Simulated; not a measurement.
Set up this calculation, as the native input.

| Item | Value |
| --- | --- |
| Task | relaxation of cell and atoms |
| Functional | PBEsol |
| Potentials or basis | built-in PAW |
| Cutoff | 420 eV (not typed: the program's choice for these potentials) |
| k mesh | 7 × 7 × 4 |
| Occupations | fermi-dirac, width 0.05 eV |
| Spin | collinear spin, ferromagnetic start |
| Starting moments | [0.0, 0.0, 7.0, 0.0, 0.0] μB |
| Target pressure | 20 GPa |
| Target pressure (GPa) | 20 |

EuMg2Bi2:

```
CELL_PARAMETERS angstrom
4.77160 0.00000 0.00000
-2.38580 4.13233 0.00000
0.00000 0.00000 7.83650
ATOMIC_POSITIONS crystal
Bi 0.33333 0.66667 0.75008
Bi 0.66667 0.33333 0.24992
Eu 0.00000 0.00000 0.00000
Mg 0.33333 0.66667 0.37240
Mg 0.66667 0.33333 0.62760
```

These files were run (other wordings do the same):

input.yaml

```yaml
crystal:
  lattice:
    - [4.7716, 0.0, 0.0]
    - [-2.3858, 4.1323268167, 0.0]
    - [0.0, 0.0, 7.8365]
  atoms:
    - { symbol: Bi, position: [0.3333333333, 0.6666666667, 0.75008] }
    - { symbol: Bi, position: [0.6666666667, 0.3333333333, 0.24992] }
    - { symbol: Eu, position: [0.0, 0.0, 0.0], spin: 7.0 }
    - { symbol: Mg, position: [0.3333333333, 0.6666666667, 0.3724] }
    - { symbol: Mg, position: [0.6666666667, 0.3333333333, 0.6276] }
hamiltonian:
  xc: pbesol
  pseudopotentials: { kind: paw }
magnetization:
  spin_polarized: true
kpoints:
  mp_grid: { grid: [7, 7, 4] }
scf:
  occupations: { method: fermi_dirac, width: 0.05 }
output:
  forces: true
  stress: true
  eigenvalues: true
  write_density: true
  write_potential: true
  elf: true
  volumetric_format: npy
relax:
  f_tol: 0.01
  max_steps: 40
  cell: { stress_tol: 0.05, p_target: 20.0 }
```

Potentials or basis: built-in PAW.

The run is started by

```sh
$ dft run input.yaml --threads 2 --pin off --max-ram 5632MiB --backend cpu --events-out ev --progress --plain --runs-dir out
```

Results of the run:

```json
{"Relaxed volume": "22.76 Å³/atom", "Relaxed cell": "a = 4.395 Å, b = 4.395 Å, c = 6.801 Å, α = 90.00°, β = 90.00°, γ = 120.00°", "Space group after relaxing (to 0.05 Å)": "P-3m1 (No. 164)", "Energy change on relaxing (the enthalpy is what falls)": "+355.5 meV/atom", "Ionic steps": "7", "Pressure after relaxing": "20.0 GPa", "Band gap on the k mesh": "none (metal or under the smearing width)", "Net moment": "6.99 μB per cell", "Absolute moment": "7.16 μB per cell", "Site moments": "Bi -0.02; Eu +6.71; Mg +0.00 μB"}
```

Caveat: the volume moved by over 15 %; the plane-wave basis is chosen anew once the cell has moved, so the energies of steps on either side of that aren't comparable; spin-orbit coupling is left out, which moves the levels of the heavy elements; without U or exact exchange the f levels are misplaced, which can shift volumes; the PAW data sets come from PBE, with cores solved anew for the run's functional, which leaves a small shift of forces and pressure.

Wall time 120 s on 2 threads of Arm Neoverse V1, with other jobs on the host, peak memory 0.64 GiB.
